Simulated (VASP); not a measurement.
Crystal: SrCu2As2.

```
Sr As Cu
1.0
    -2.09277    2.09277    5.41093
     2.09277   -2.09277    5.41093
     2.09277    2.09277   -5.41093
Sr As Cu
1 2 2
Direct
  0.00000 0.00000 0.00000
  0.37027 0.37027 0.00000
  0.62973 0.62973 0.00000
  0.75000 0.25000 0.50000
  0.25000 0.75000 0.50000
```

The cell is a database's computed one.

```yaml
Program: VASP 6.6.1
Task: relaxation of cell and atoms
Functional: revPBE
Dispersion: D3(BJ)
Potentials_or_basis: VASP PAW PBE potentials, release 64 (Sr_sv, As, Cu)
Cutoff: 600 eV
k_mesh: 7 × 7 × 7
Occupations: fermi-dirac, width 0.05 eV
Spin: no spin polarisation
```

At the start: pressure -3.0 GPa; volume 18.96 Å³/atom.

Q: How do energy, volume and symmetry change on relaxing?

A: Over 11 steps the energy falls by 11.6 meV/atom and the volume is 18.09 Å³/atom (-4.6 %); space group I4/mmm (No. 139, to 0.05 Å).

The path:
| step | energy change (eV) | largest force (eV/Å) | pressure (GPa) | volume (Å³) |
| --- | --- | --- | --- | --- |
| 1 | 0.0000 | 0.2438 | -3.00 | 94.79 |
| 2 | -0.0442 | 0.3649 | 1.01 | 90.01 |
| 3 | -0.0452 | 0.3479 | 0.23 | 90.66 |
| 4 | -0.0546 | 0.1744 | 0.17 | 90.52 |
| 5 | -0.0578 | 0.0092 | 0.06 | 90.38 |
| 6 | -0.0578 | 0.0013 | 0.14 | 90.39 |
| 7 | -0.0578 | 0.0072 | -0.14 | 90.62 |
| 8 | -0.0579 | 0.0050 | -0.25 | 90.48 |
| 9 | -0.0579 | 0.0029 | -0.06 | 90.43 |
| 10 | -0.0580 | 0.0007 | -0.05 | 90.44 |
| 11 | -0.0581 | 0.0074 | 0.01 | 90.46 |

Final structure:
```
Sr As Cu
1.0
    -2.04886    2.04886    5.38741
     2.04886   -2.04886    5.38741
     2.04886    2.04886   -5.38741
Sr As Cu
1 2 2
Direct
  0.00000 0.00000 0.00000
  0.37435 0.37435 0.00000
  0.62565 0.62565 0.00000
  0.75000 0.25000 0.50000
  0.25000 0.75000 0.50000
```

Caveat: the PAW data sets were made with another functional, which shifts forces and pressure a little; pairwise dispersion overbinds metals, which lowers pressure and volume.

Run time: the revPBE+D3(BJ) cell relaxation behind this (5 atoms in its input) needed 14 min on one MPI rank of Intel Xeon 6975P-C (Granite Rapids). The command was `mpirun -np 1 vasp_std > vasp.out`. The host was shared with other jobs.
